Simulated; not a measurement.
# HC: an axial (c/a) deformation path

The task, for HC: look for other minima along an axial (c/a) path.

Method: DFT PBE+D3(BJ), scalar-relativistic, plane waves, PAW.

### Step 1. The starting structure

The structure is trigonal, space group P-3m1 (No. 164). Conventional cell: a = 2.528 Å, b = 2.528 Å, c = 4.873 Å, α = 90.00°, β = 90.00°, γ = 120.00°. H (site symmetry 3m) has 1 C at 1.11 Å as nearest neighbours. 

As a file:

```cif
data_structure
_symmetry_space_group_name_H-M 'P 1'
_symmetry_Int_Tables_number 1
_cell_length_a 2.5282
_cell_length_b 2.5282
_cell_length_c 4.8734
_cell_angle_alpha 90.000
_cell_angle_beta 90.000
_cell_angle_gamma 120.000
_cell_volume 26.98
loop_
_atom_site_label
_atom_site_type_symbol
_atom_site_fract_x
_atom_site_fract_y
_atom_site_fract_z
_atom_site_occupancy
H1 H 0.33333 0.66667 0.77383 1
H2 H 0.66667 0.33333 0.22617 1
C1 C 0.33333 0.66667 0.54708 1
C2 C 0.66667 0.33333 0.45292 1
```

Source of the structure: the Materials Project (structure only). Such an entry need not be the stable form.

### Step 2. A first look on a coarse mesh

Contents of input.yaml:

```yaml
crystal:
  lattice:
    - [2.5281676507, 0.0, 0.0]
    - [-1.2640838253, 2.1894574105, 0.0]
    - [0.0, 0.0, 4.8734453]
  atoms:
    - { symbol: H, position: [0.33333333, 0.66666667, 0.77382808] }
    - { symbol: H, position: [0.66666667, 0.33333333, 0.22617192] }
    - { symbol: C, position: [0.33333333, 0.66666667, 0.54708427] }
    - { symbol: C, position: [0.66666667, 0.33333333, 0.45291573] }
basis:
  ecutwfc: 420
kpoints:
  mp_grid: { grid: [9, 9, 4] }
hamiltonian:
  xc: pbe
  dispersion: d3bj
scf:
  occupations: { method: gaussian, width: 0.1 }
output:
  forces: true
  stress: true
  eigenvalues: true
```

Standard output (excerpt; [...] marks lines left out):

```text
Warning: RAYON_NUM_THREADS=1 ignored (pool sized by the plan → 1); use --threads N
[...]
Pseudopotentials: kind: paw
Pseudopotential: H, paw, valence charge 1, recommended cutoff 420 eV (normal), H.paw
Pseudopotential: C, paw, valence charge 4, recommended cutoff 420 eV (normal), C.paw
Functional definition: PBE
[...]
Crystal: 4 atoms, lattice volume = 26.976 Å³
Basis set: ecut = 420 eV, 527 PW (Γ), exchange–correlation on 36×36×72 points (8 copies of the dense FFT grid, shifted against one another)
Bands: 9, of which v1, the nominal top of the filled ones, is band 5 counted from 1 (4 counted from 0)
Symmetry: 12 space group operations
Space group: P-3m1 (ITA 164), of the structure as read, at distance tolerance 3.0e-5 Å
k-points: 43 of 324
[...]
SCF iter   1: F=—  HF=-534.364221 eV  |F-HF|=—  |Δ(HF+E_count)|=         —  Δρ=3.72e-3  dr2=7.51e-3  ethr=1.77e-3  ⟨swp⟩=4.4  Hψ=2335  notcnv=0
[...]
SCF iter   6: F=-534.366521 eV  HF=-534.366521 eV  |F-HF|=3.09e-10  |Δ(HF+E_count)|=  9.68e-10  Δρ=1.71e-6  dr2=2.52e-10  ethr=1.21e-10  ⟨swp⟩=2.0  Hψ=1356  notcnv=0
[...]
SCF converged after 6 iterations
Free energy (F): -534.366521 eV
[...]
E sigma→0 (E₀):  -534.366521 eV
Fermi energy:    5.091447 eV
[...]
--- Forces (eV/Å), atoms counted from 1 ---
  atom   1  H      0.00000000     0.00000000     0.12544512
  atom   2  H     -0.00000000    -0.00000000    -0.12544512
  atom   3  C     -0.00000000     0.00000000    -0.08377205
  atom   4  C      0.00000000    -0.00000000     0.08377205
[...]
--- Stress (GPa, compression-positive) ---
        0.624799      -0.000000       0.000000
       -0.000000       0.624799      -0.000000
        0.000000      -0.000000       0.867868
  P = ⅓ Tr σ = 0.7058 GPa (7.058 kbar)
--- Band table (eV; the first three rows and the last of 43) ---
  k-point 0: bands = ["-14.2163", "-6.2007", "-0.3473", "3.3864", "3.3864", "10.4195", "12.4038", "12.4038", "12.4045"]
[...]
```

Run time: 0.88 s. Hardware: 1 thread of an x86-64 CPU, shared host; peak memory 0.33 GiB.

The cell is taken as given, not relaxed at this level.

### Step 3. The reference: the undisturbed cell on the scan's mesh

Contents of input.yaml:

```yaml
crystal:
  lattice:
    - [2.5281676507, 0.0, 0.0]
    - [-1.2640838253, 2.1894574105, 0.0]
    - [0.0, 0.0, 4.8734453]
  atoms:
    - { symbol: H, position: [0.3333333333, 0.6666666667, 0.77382808] }
    - { symbol: H, position: [0.6666666667, 0.3333333333, 0.22617192] }
    - { symbol: C, position: [0.3333333333, 0.6666666667, 0.54708427] }
    - { symbol: C, position: [0.6666666667, 0.3333333333, 0.45291573] }
basis:
  ecutwfc: 420
kpoints:
  mp_grid: { grid: [12, 12, 6] }
hamiltonian:
  xc: pbe
  dispersion: d3bj
scf:
  occupations: { method: gaussian, width: 0.05 }
output:
  forces: true
  stress: true
  eigenvalues: true
```

Standard output (excerpt; [...] marks lines left out):

```text
Warning: RAYON_NUM_THREADS=1 ignored (pool sized by the plan → 1); use --threads N
[...]
[... 4 set-up lines as earlier in the session ...]
[...]
Crystal: 4 atoms, lattice volume = 26.976 Å³
Basis set: ecut = 420 eV, 527 PW (Γ), exchange–correlation on 36×36×72 points (8 copies of the dense FFT grid, shifted against one another)
Bands: 9, of which v1, the nominal top of the filled ones, is band 5 counted from 1 (4 counted from 0)
[... 2 set-up lines as earlier in the session ...]
k-points: 100 of 864
[...]
SCF iter   1: F=—  HF=-534.364530 eV  |F-HF|=—  |Δ(HF+E_count)|=         —  Δρ=3.71e-3  dr2=7.44e-3  ethr=1.77e-3  ⟨swp⟩=4.5  Hψ=5506  notcnv=0
[...]
SCF iter   6: F=-534.366820 eV  HF=-534.366820 eV  |F-HF|=2.76e-10  |Δ(HF+E_count)|=   1.30e-9  Δρ=1.69e-6  dr2=2.53e-10  ethr=1.26e-10  ⟨swp⟩=1.9  Hψ=2997  notcnv=0
[...]
SCF converged after 6 iterations
Free energy (F): -534.366820 eV
[...]
E sigma→0 (E₀):  -534.366820 eV
Fermi energy:    5.088975 eV
[...]
--- Forces (eV/Å), atoms counted from 1 ---
  atom   1  H      0.00000000     0.00000000     0.12666684
  atom   2  H     -0.00000000    -0.00000000    -0.12666684
  atom   3  C     -0.00000000     0.00000000    -0.08530295
  atom   4  C      0.00000000    -0.00000000     0.08530295
[...]
--- Stress (GPa, compression-positive) ---
        0.615086      -0.000000       0.000000
       -0.000000       0.615086      -0.000000
        0.000000      -0.000000       0.865828
  P = ⅓ Tr σ = 0.6987 GPa (6.987 kbar)
--- Band table (eV; the first three rows and the last of 100) ---
  k-point 0: bands = ["-14.2167", "-6.2011", "-0.3476", "3.3858", "3.3858", "10.4191", "12.4033", "12.4033", "12.4042"]
[...]
```

It took 1.7 s on 1 thread of an x86-64 CPU, shared host; peak memory 0.34 GiB.

Reference values: F = -534.3668 eV; pressure 0.70 GPa; largest force 0.127 eV/Å; gap on the mesh 3.40 eV.

### Step 4. Next: an axial (c/a) deformation path

At fixed volume and fractional coordinates, lengths along (0.000, 0.000, 1.000) are scaled against those across it; ρ is that ratio over its starting value.

### Step 5. At ρ = 0.850

input.yaml, as its differences from that of step 3:

```diff
@@ -2,5 +2,5 @@
   lattice:
-    - [2.5281676507, 0.0, 0.0]
-    - [-1.2640838253, 2.1894574105, 0.0]
-    - [0.0, 0.0, 4.8734453]
+    - [2.6689036446, 0.0, 0.0]
+    - [-1.3344518223, 2.3113383565, 0.0]
+    - [0.0, 0.0, 4.3730258678]
   atoms:
```

Standard output (excerpt; [...] marks lines left out):

```text
Warning: RAYON_NUM_THREADS=1 ignored (pool sized by the plan → 1); use --threads N
[...]
[... 4 set-up lines as earlier in the session ...]
[...]
Crystal: 4 atoms, lattice volume = 26.976 Å³
Basis set: ecut = 420 eV, 549 PW (Γ), exchange–correlation on 36×36×60 points (8 copies of the dense FFT grid, shifted against one another)
Bands: 9, of which v1, the nominal top of the filled ones, is band 5 counted from 1 (4 counted from 0)
[... 2 set-up lines as earlier in the session ...]
k-points: 100 of 864
[...]
SCF iter   1: F=—  HF=-533.597757 eV  |F-HF|=—  |Δ(HF+E_count)|=         —  Δρ=5.25e-3  dr2=1.17e-2  ethr=1.77e-3  ⟨swp⟩=4.5  Hψ=5501  notcnv=0
[...]
SCF iter   6: F=-533.599999 eV  HF=-533.599999 eV  |F-HF|=9.68e-10  |Δ(HF+E_count)|=   5.76e-8  Δρ=7.50e-7  dr2=7.26e-11  ethr=6.80e-11  ⟨swp⟩=2.3  Hψ=3303  notcnv=0
[...]
SCF converged after 6 iterations
Free energy (F): -533.599999 eV
[...]
E sigma→0 (E₀):  -533.599999 eV
Fermi energy:    5.793093 eV
[...]
--- Forces (eV/Å), atoms counted from 1 ---
  atom   1  H      0.00000000     0.00000000     4.86567093
  atom   2  H     -0.00000000    -0.00000000    -4.86567093
  atom   3  C     -0.00000000    -0.00000000    -3.15889344
  atom   4  C      0.00000000     0.00000000     3.15889344
[...]
--- Stress (GPa, compression-positive) ---
      -23.710041       0.000000       0.000000
        0.000000     -23.710041       0.000000
        0.000000       0.000000      61.241388
  P = ⅓ Tr σ = 4.6071 GPa (46.071 kbar)
--- Band table (eV; the first three rows and the last of 100) ---
  k-point 0: bands = ["-13.5848", "-6.0992", "0.3472", "2.8028", "2.8028", "10.3421", "10.9632", "11.3176", "11.3176"]
[...]
```

Run time: 1.7 s. Hardware: 1 thread of an x86-64 CPU, shared host; peak memory 0.36 GiB.

### Step 6. Point ρ = 1.200

input.yaml, as its differences from that of step 5:

```diff
@@ -2,5 +2,5 @@
   lattice:
-    - [2.6689036446, 0.0, 0.0]
-    - [-1.3344518223, 2.3113383565, 0.0]
-    - [0.0, 0.0, 4.3730258678]
+    - [2.3790968463, 0.0, 0.0]
+    - [-1.1895484231, 2.060358307, 0.0]
+    - [0.0, 0.0, 5.5033051345]
   atoms:
```

Standard output (excerpt; [...] marks lines left out):

```text
Warning: RAYON_NUM_THREADS=1 ignored (pool sized by the plan → 1); use --threads N
[...]
[... 4 set-up lines as earlier in the session ...]
[...]
Crystal: 4 atoms, lattice volume = 26.976 Å³
Basis set: ecut = 420 eV, 487 PW (Γ), exchange–correlation on 32×32×80 points (8 copies of the dense FFT grid, shifted against one another)
Bands: 9, of which v1, the nominal top of the filled ones, is band 5 counted from 1 (4 counted from 0)
[... 2 set-up lines as earlier in the session ...]
k-points: 100 of 864
[...]
SCF iter   1: F=—  HF=-533.452389 eV  |F-HF|=—  |Δ(HF+E_count)|=         —  Δρ=8.58e-3  dr2=1.44e-2  ethr=1.77e-3  ⟨swp⟩=4.4  Hψ=5630  notcnv=0
[...]
SCF iter   6: F=-533.452365 eV  HF=-533.452365 eV  |F-HF|=3.06e-9  |Δ(HF+E_count)|=   9.06e-7  Δρ=3.66e-6  dr2=2.95e-9  ethr=1.00e-9  ⟨swp⟩=6.0  Hψ=4635  notcnv=0
[...]
SCF converged after 6 iterations
Free energy (F): -533.452365 eV
[...]
E sigma→0 (E₀):  -533.452365 eV
Fermi energy:    4.604150 eV
[...]
--- Forces (eV/Å), atoms counted from 1 ---
  atom   1  H     -0.00000000     0.00000000    -2.87266370
  atom   2  H      0.00000000    -0.00000000     2.87266370
  atom   3  C      0.00000000    -0.00000000     0.58162103
  atom   4  C      0.00000000     0.00000000    -0.58162103
[...]
--- Stress (GPa, compression-positive) ---
       37.439430      -0.000000      -0.000000
       -0.000000      37.439430      -0.000000
       -0.000000      -0.000000     -51.269310
  P = ⅓ Tr σ = 7.8699 GPa (78.699 kbar)
--- Band table (eV; the first three rows and the last of 100) ---
  k-point 0: bands = ["-15.0673", "-6.3825", "-1.1872", "4.3792", "4.3792", "9.0928", "9.5628", "13.8147", "13.8147"]
[...]
```

Wall time 1.7 s (1 thread of an x86-64 CPU, shared host); peak memory 0.35 GiB.

### Step 7. Point ρ = 0.920

input.yaml, as its differences from that of step 6:

```diff
@@ -2,5 +2,5 @@
   lattice:
-    - [2.3790968463, 0.0, 0.0]
-    - [-1.1895484231, 2.060358307, 0.0]
-    - [0.0, 0.0, 5.5033051345]
+    - [2.5994208267, 0.0, 0.0]
+    - [-1.2997104133, 2.2511644711, 0.0]
+    - [0.0, 0.0, 4.6099333605]
   atoms:
```

Standard output (excerpt; [...] marks lines left out):

```text
[...]
SCF converged after 6 iterations
Free energy (F): -534.166191 eV
[...]
E sigma→0 (E₀):  -534.166191 eV
Fermi energy:    5.423165 eV
[...]
--- Forces (eV/Å), atoms counted from 1 ---
  atom   1  H      0.00000000     0.00000000     2.25822170
  atom   2  H     -0.00000000    -0.00000000    -2.25822170
  atom   3  C     -0.00000000    -0.00000000    -1.29349022
  atom   4  C      0.00000000     0.00000000     1.29349022
[...]
--- Stress (GPa, compression-positive) ---
      -12.864863      -0.000000       0.000000
       -0.000000     -12.864863       0.000000
        0.000000       0.000000      29.998982
  P = ⅓ Tr σ = 1.4231 GPa (14.231 kbar)
--- Band table (eV; the first three rows and the last of 100) ---
  k-point 0: bands = ["-13.8727", "-6.1379", "0.0187", "3.0599", "3.0599", "10.4558", "11.8309", "11.8309", "12.0714"]
[...]
```

Wall time 1.7 s (1 thread of an x86-64 CPU, shared host); peak memory 0.35 GiB.

### Step 8. Point ρ = 1.100

input.yaml, as its differences from that of step 7:

```diff
@@ -2,5 +2,5 @@
   lattice:
-    - [2.5994208267, 0.0, 0.0]
-    - [-1.2997104133, 2.2511644711, 0.0]
-    - [0.0, 0.0, 4.6099333605]
+    - [2.4491100941, 0.0, 0.0]
+    - [-1.224555047, 2.1209915582, 0.0]
+    - [0.0, 0.0, 5.1931542124]
   atoms:
```

Standard output (excerpt; [...] marks lines left out):

```text
Warning: RAYON_NUM_THREADS=1 ignored (pool sized by the plan → 1); use --threads N
[...]
[... 4 set-up lines as earlier in the session ...]
[...]
Crystal: 4 atoms, lattice volume = 26.976 Å³
Basis set: ecut = 420 eV, 503 PW (Γ), exchange–correlation on 36×36×72 points (8 copies of the dense FFT grid, shifted against one another)
Bands: 9, of which v1, the nominal top of the filled ones, is band 5 counted from 1 (4 counted from 0)
[... 2 set-up lines as earlier in the session ...]
k-points: 100 of 864
[...]
SCF iter   1: F=—  HF=-534.112519 eV  |F-HF|=—  |Δ(HF+E_count)|=         —  Δρ=5.20e-3  dr2=3.35e-3  ethr=1.77e-3  ⟨swp⟩=4.4  Hψ=5562  notcnv=0
[...]
SCF iter   6: F=-534.115828 eV  HF=-534.115828 eV  |F-HF|=3.34e-9  |Δ(HF+E_count)|=   4.14e-8  Δρ=2.96e-6  dr2=9.07e-10  ethr=1.00e-9  ⟨swp⟩=5.3  Hψ=4349  notcnv=0
[...]
SCF converged after 6 iterations
Free energy (F): -534.115828 eV
[...]
E sigma→0 (E₀):  -534.115828 eV
Fermi energy:    4.791636 eV
[...]
--- Forces (eV/Å), atoms counted from 1 ---
  atom   1  H     -0.00000000    -0.00000000    -1.68685136
  atom   2  H      0.00000000     0.00000000     1.68685136
  atom   3  C     -0.00000000    -0.00000000     0.54295098
  atom   4  C      0.00000000     0.00000000    -0.54295098
[...]
--- Stress (GPa, compression-positive) ---
       18.664951       0.000000       0.000000
        0.000000      18.664951       0.000000
       -0.000000       0.000000     -28.255349
  P = ⅓ Tr σ = 3.0249 GPa (30.249 kbar)
--- Band table (eV; the first three rows and the last of 100) ---
  k-point 0: bands = ["-14.6477", "-6.2909", "-0.7814", "3.8513", "3.8513", "10.1016", "10.9229", "13.1100", "13.1100"]
[...]
```

It took 1.7 s on 1 thread of an x86-64 CPU, shared host; peak memory 0.35 GiB.

### Step 9. Point ρ = 0.960

input.yaml, as its differences from that of step 8:

```diff
@@ -2,5 +2,5 @@
   lattice:
-    - [2.4491100941, 0.0, 0.0]
-    - [-1.224555047, 2.1209915582, 0.0]
-    - [0.0, 0.0, 5.1931542124]
+    - [2.5628043884, 0.0, 0.0]
+    - [-1.2814021942, 2.2194537053, 0.0]
+    - [0.0, 0.0, 4.7426045966]
   atoms:
```

Standard output (excerpt; [...] marks lines left out):

```text
Warning: RAYON_NUM_THREADS=1 ignored (pool sized by the plan → 1); use --threads N
[...]
[... 4 set-up lines as earlier in the session ...]
[...]
Crystal: 4 atoms, lattice volume = 26.976 Å³
Basis set: ecut = 420 eV, 525 PW (Γ), exchange–correlation on 36×36×64 points (8 copies of the dense FFT grid, shifted against one another)
Bands: 9, of which v1, the nominal top of the filled ones, is band 5 counted from 1 (4 counted from 0)
[... 2 set-up lines as earlier in the session ...]
k-points: 100 of 864
[...]
SCF iter   1: F=—  HF=-534.316904 eV  |F-HF|=—  |Δ(HF+E_count)|=         —  Δρ=3.94e-3  dr2=9.87e-3  ethr=1.77e-3  ⟨swp⟩=4.6  Hψ=5503  notcnv=0
[...]
SCF iter   6: F=-534.318345 eV  HF=-534.318345 eV  |F-HF|=2.77e-10  |Δ(HF+E_count)|=   2.61e-9  Δρ=6.65e-7  dr2=5.36e-11  ethr=8.54e-11  ⟨swp⟩=2.1  Hψ=3161  notcnv=0
[...]
SCF converged after 6 iterations
Free energy (F): -534.318345 eV
[...]
E sigma→0 (E₀):  -534.318345 eV
Fermi energy:    5.243962 eV
[...]
--- Forces (eV/Å), atoms counted from 1 ---
  atom   1  H      0.00000000     0.00000000     1.09906510
  atom   2  H     -0.00000000    -0.00000000    -1.09906510
  atom   3  C     -0.00000000    -0.00000000    -0.58968936
  atom   4  C      0.00000000     0.00000000     0.58968936
[...]
--- Stress (GPa, compression-positive) ---
       -6.256373      -0.000000       0.000000
       -0.000000      -6.256373      -0.000000
        0.000000       0.000000      14.675237
  P = ⅓ Tr σ = 0.7208 GPa (7.208 kbar)
--- Band table (eV; the first three rows and the last of 100) ---
  k-point 0: bands = ["-14.0437", "-6.1677", "-0.1662", "3.2187", "3.2187", "10.4621", "12.1193", "12.1193", "12.4370"]
[...]
```

Wall time 1.6 s (1 thread of an x86-64 CPU, shared host); peak memory 0.35 GiB.

### Step 10. ρ = 1.050

input.yaml, as its differences from that of step 9:

```diff
@@ -2,5 +2,5 @@
   lattice:
-    - [2.5628043884, 0.0, 0.0]
-    - [-1.2814021942, 2.2194537053, 0.0]
-    - [0.0, 0.0, 4.7426045966]
+    - [2.4873836213, 0.0, 0.0]
+    - [-1.2436918106, 2.154137405, 0.0]
+    - [0.0, 0.0, 5.0345689757]
   atoms:
```

Standard output (excerpt; [...] marks lines left out):

```text
[...]
SCF converged after 6 iterations
Free energy (F): -534.301338 eV
[...]
E sigma→0 (E₀):  -534.301338 eV
Fermi energy:    4.926023 eV
[...]
--- Forces (eV/Å), atoms counted from 1 ---
  atom   1  H     -0.00000000    -0.00000000    -0.87562516
  atom   2  H      0.00000000     0.00000000     0.87562516
  atom   3  C      0.00000000    -0.00000000     0.32391743
  atom   4  C     -0.00000000     0.00000000    -0.32391743
[...]
--- Stress (GPa, compression-positive) ---
        9.507425      -0.000000       0.000000
       -0.000000       9.507425       0.000000
        0.000000       0.000000     -14.569479
  P = ⅓ Tr σ = 1.4818 GPa (14.818 kbar)
--- Band table (eV; the first three rows and the last of 100) ---
  k-point 0: bands = ["-14.4332", "-6.2452", "-0.5674", "3.6116", "3.6116", "10.2959", "11.8044", "12.7576", "12.7576"]
[...]
```

Wall time 1.7 s (1 thread of an x86-64 CPU, shared host); peak memory 0.35 GiB.

### Step 11. Point ρ = 0.800

input.yaml, as its differences from that of step 10:

```diff
@@ -2,5 +2,5 @@
   lattice:
-    - [2.4873836213, 0.0, 0.0]
-    - [-1.2436918106, 2.154137405, 0.0]
-    - [0.0, 0.0, 5.0345689757]
+    - [2.7233860444, 0.0, 0.0]
+    - [-1.3616930222, 2.3585214988, 0.0]
+    - [0.0, 0.0, 4.1998078457]
   atoms:
```

Standard output (excerpt; [...] marks lines left out):

```text
Warning: RAYON_NUM_THREADS=1 ignored (pool sized by the plan → 1); use --threads N
[...]
[... 4 set-up lines as earlier in the session ...]
[...]
Crystal: 4 atoms, lattice volume = 26.976 Å³
Basis set: ecut = 420 eV, 537 PW (Γ), exchange–correlation on 40×40×60 points (8 copies of the dense FFT grid, shifted against one another)
Bands: 9, of which v1, the nominal top of the filled ones, is band 5 counted from 1 (4 counted from 0)
[... 2 set-up lines as earlier in the session ...]
k-points: 100 of 864
[...]
SCF iter   1: F=—  HF=-532.905120 eV  |F-HF|=—  |Δ(HF+E_count)|=         —  Δρ=5.87e-3  dr2=1.10e-2  ethr=1.77e-3  ⟨swp⟩=4.5  Hψ=5531  notcnv=0
[...]
SCF iter   6: F=-532.907952 eV  HF=-532.907952 eV  |F-HF|=2.37e-10  |Δ(HF+E_count)|=   2.21e-8  Δρ=1.90e-6  dr2=6.91e-10  ethr=9.30e-11  ⟨swp⟩=2.5  Hψ=3369  notcnv=0
[...]
SCF converged after 6 iterations
Free energy (F): -532.907952 eV
[...]
E sigma→0 (E₀):  -532.907952 eV
Fermi energy:    5.733066 eV
[...]
--- Forces (eV/Å), atoms counted from 1 ---
  atom   1  H     -0.00000000     0.00000000     7.32339660
  atom   2  H      0.00000000    -0.00000000    -7.32339660
  atom   3  C      0.00000000     0.00000000    -5.15363144
  atom   4  C      0.00000000    -0.00000000     5.15363144
[...]
--- Stress (GPa, compression-positive) ---
      -30.841623      -0.000000      -0.000000
       -0.000000     -30.841623       0.000000
        0.000000       0.000000      87.857537
  P = ⅓ Tr σ = 8.7248 GPa (87.248 kbar)
--- Band table (eV; the first three rows and the last of 100) ---
  k-point 0: bands = ["-13.3955", "-6.0889", "0.5793", "2.6301", "2.6301", "10.0325", "10.2107", "10.9367", "10.9367"]
[...]
```

Wall time 1.7 s (1 thread of an x86-64 CPU, shared host); peak memory 0.36 GiB.

### Step 12. At ρ = 1.300

input.yaml, as its differences from that of step 11:

```diff
@@ -2,5 +2,5 @@
   lattice:
-    - [2.7233860444, 0.0, 0.0]
-    - [-1.3616930222, 2.3585214988, 0.0]
-    - [0.0, 0.0, 4.1998078457]
+    - [2.3164597185, 0.0, 0.0]
+    - [-1.1582298592, 2.0061129631, 0.0]
+    - [0.0, 0.0, 5.8049479599]
   atoms:
```

Standard output (excerpt; [...] marks lines left out):

```text
[...]
SCF converged after 6 iterations
Free energy (F): -532.500625 eV
[...]
E sigma→0 (E₀):  -532.500441 eV
Entropy (-TS):   -0.000367 eV (-0.092 meV/atom)
Fermi energy:    4.801654 eV
[...]
--- Forces (eV/Å), atoms counted from 1 ---
  atom   1  H     -0.00000000     0.00000000    -3.52418080
  atom   2  H      0.00000000     0.00000000     3.52418080
  atom   3  C      0.00000000     0.00000000     0.45619703
  atom   4  C      0.00000000    -0.00000000    -0.45619703
[...]
--- Stress (GPa, compression-positive) ---
       54.468406      -0.000000      -0.000000
       -0.000000      54.468406       0.000000
       -0.000000       0.000000     -67.050985
  P = ⅓ Tr σ = 13.9619 GPa (139.619 kbar)
--- Band table (eV; the first three rows and the last of 100) ---
  k-point 0: bands = ["-15.5869", "-6.5224", "-1.5755", "4.8376", "4.8376", "7.4261", "8.8806", "14.3933", "14.3933"]
[...]
```

It took 1.7 s on 1 thread of an x86-64 CPU, shared host; peak memory 0.35 GiB.

### Step 13. The scan collected

All points in order; energies are free energies above the reference cell:

| ρ | ΔE (meV/atom) | pressure (GPa) | gap on the mesh (eV) | space group |
| --- | --- | --- | --- | --- |
| 0.800 | 364.7 | 8.7 | 6.18 | P-3m1 |
| 0.850 | 191.7 | 4.6 | 5.96 | P-3m1 |
| 0.920 | 50.2 | 1.4 | 4.72 | P-3m1 |
| 0.960 | 12.1 | 0.7 | 4.05 | P-3m1 |
| 1.000 | 0.0 | 0.7 | 3.40 | P-3m1 |
| 1.050 | 16.4 | 1.5 | 2.63 | P-3m1 |
| 1.100 | 62.7 | 3.0 | 1.88 | P-3m1 |
| 1.200 | 228.6 | 7.9 | 0.44 | P-3m1 |
| 1.300 | 466.5 | 14.0 | 0.00 | P-3m1 |

Where the gap reads zero, the mesh chosen for the insulator is on the coarse side.

### Step 14. What came out

| quantity | value |
| --- | --- |
| highest point | 466.5 meV/atom at ρ = 1.300 |

In words: No sampled point lies below the undisturbed cell. The gap on the mesh, 3.40 eV at the start, reads zero at ρ = 1.300.
